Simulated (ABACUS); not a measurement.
Nb4N3:

```
CELL_PARAMETERS angstrom
-2.21461 2.21461 4.35590
2.21461 -2.21461 4.35590
2.21461 2.21461 -4.35590
ATOMIC_POSITIONS crystal
Nb 0.50000 0.00000 0.50000
Nb 0.25388 0.25388 0.00000
Nb 0.74612 0.74612 0.00000
Nb 0.00000 0.50000 0.50000
N 0.00000 0.00000 0.00000
N 0.75000 0.25000 0.50000
N 0.25000 0.75000 0.50000
```

The cell comes from a database or a generator and needn't be the stable form of this composition.

```yaml
Program: ABACUS 3.10.1
Task: single point
Functional: PBE
Potentials_or_basis: PseudoDojo NC SR 0.4.1 PBE standard
Cutoff: 1143 eV
Density_cutoff: 4572 eV
Basis: plane waves
k_mesh: 9 × 9 × 9
Occupations: fermi-dirac, width 0.05 eV
Spin: no spin polarisation
```

On this cell: pressure -4.8 GPa; largest force 0.004 eV/Å; band gap on the k mesh none (metal or under the smearing width).

The same run follows on a disturbed copy (atoms moved at random, drawn with an rms of 0.05 Å):

```
Nb N
1.0
    -2.21461    2.21461    4.35590
     2.21461   -2.21461    4.35590
     2.21461    2.21461   -4.35590
Nb N
4 3
Direct
  0.49801 0.99187 0.50095
  0.25664 0.26075 0.00581
  0.75187 0.75853 0.01236
  0.99452 0.48672 0.48364
  0.99679 0.99425 0.99059
  0.73617 0.24923 0.48574
  0.26013 0.74323 0.50779
```

Question: What changes?

Answer: The energy (extrapolated to zero smearing) moves by +13.2 meV/atom; pressure -4.0 GPa; largest force 0.794 eV/Å; band gap on the k mesh none (metal or under the smearing width).

Forces on the atoms (eV/Å):
```
Nb  -0.007 -0.306  0.531
Nb  -0.517 -0.499 -0.131
Nb  -0.624  0.340 -0.155
Nb   0.645  0.140  0.066
N   -0.075  0.196  0.160
N    0.271  0.663 -0.343
N    0.308 -0.535 -0.128
```

Stress tensor (GPa, compression positive):
```
-3.86  0.01  0.09
 0.01 -4.01  0.00
 0.09  0.00 -4.18
```

Caveats: there are fewer bands than atomic start orbitals, so a level may be missed at k points of high symmetry.

Of two timed runs behind this (PBE single point; inputs of 7 atoms), the shorter took 2.7 min of wall time and the longer 23 min, on 4 MPI ranks of Intel Xeon Platinum 8488C (Sapphire Rapids). Launch command: `OMP_NUM_THREADS=1 mpirun -np 4 abacus > log`. The hosts were shared, so the times are rough.
